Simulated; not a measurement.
**BaH2Cl2O: ³⁷Cl NMR of the central transition**

Cell: a computed structure from the Materials Project (it need not be an observed phase).

```
Ba H Cl O
1.0
    11.13673    0.00000    0.00000
     0.00000    4.65137    0.00000
     0.00000    0.00000    9.09294
Ba H Cl O
4 8 8 4
Direct
  0.68711 0.25000 0.39348
  0.18711 0.25000 0.10652
  0.31289 0.75000 0.60652
  0.81289 0.75000 0.89348
  0.90180 0.75000 0.33558
  0.40180 0.75000 0.16442
  0.09820 0.25000 0.66442
  0.59820 0.25000 0.83558
  0.86929 0.75000 0.49950
  0.36929 0.75000 0.00050
  0.13071 0.25000 0.50050
  0.63071 0.25000 0.99950
  0.60207 0.75000 0.62269
  0.10207 0.75000 0.87731
  0.39793 0.25000 0.37731
  0.89793 0.25000 0.12269
  0.61837 0.75000 0.16289
  0.11837 0.75000 0.33711
  0.38163 0.25000 0.83711
  0.88163 0.25000 0.66289
  0.83236 0.75000 0.40166
  0.33236 0.75000 0.09834
  0.16764 0.25000 0.59834
  0.66764 0.25000 0.90166
```

Atoms are numbered from 1 in the order listed; like atoms form one site, named after its first atom.

Method: Kohn–Sham DFT, PBE, plane waves and PAW, scalar-relativistic, 420 eV cutoff, Γ-centred 2×5×3 k-points, Fermi–Dirac smearing 0.02 eV.

³⁷Cl has I = 3/2 and Q = -63.93 mb (Pyykkö 2018); at 14.1 T its Larmor frequency is ν₀ = 49.0 MHz. Only the quadrupole interaction is simulated: positions count from each site's isotropic chemical shift, and J coupling is left out, as are shift anisotropy and dipolar coupling, which fast spinning averages.

Task: Simulate the second-order pattern (fast magic-angle spinning, Gaussian broadening 0.09 kHz) of site Cl13 (4 Ba at 3.22–3.40 Å).

Result: The calculation gives C_Q = -1.60 MHz and η = 0.24, so ν_Q = 0.800 MHz and the centre of gravity lies at -27.1 ppm (-1.33 kHz).

offset (kHz), height and a bar:
```
   -3.451          0 
   -3.364          0 
   -3.278          5 #
   -3.191          7 ##
   -3.105          7 ##
   -3.018          8 ##
   -2.931          8 ##
   -2.845          8 ##
   -2.758          8 ##
   -2.672          8 ##
   -2.585          9 ###
   -2.499          9 ###
   -2.412          9 ###
   -2.326         15 #####
   -2.239         36 ###########
   -2.153         46 ##############
   -2.066         53 ################
   -1.980         70 #####################
   -1.893         94 ############################
   -1.806         76 #######################
   -1.720         64 ###################
   -1.633         59 ##################
   -1.547         56 #################
   -1.460         55 ################
   -1.374         54 ################
   -1.287         54 ################
   -1.201         55 #################
   -1.114         57 #################
   -1.028         60 ##################
   -0.941         65 ###################
   -0.855         73 ######################
   -0.768         93 ############################
   -0.681        100 ##############################
   -0.595         77 #######################
   -0.508         66 ####################
   -0.422         60 ##################
   -0.335         51 ###############
   -0.249         17 #####
   -0.162          0 
   -0.076          0
```

The largest force is 0.3 eV/Å, so the atoms aren't at the calculated equilibrium and relaxing them would move these values. Without spin–orbit coupling (the program notes it for Ba) the gradients can shift by some per cent, and by up to a factor of two, as the program warns.

The run took 46 s of wall time (46 s of CPU time) and 0.88 GiB at its peak, on 1 thread of Arm Neoverse V2 (aarch64; 8 cores open to the job, memory cap 2.5 GiB, no GPU), a shared host with a load of 0.1 a core.
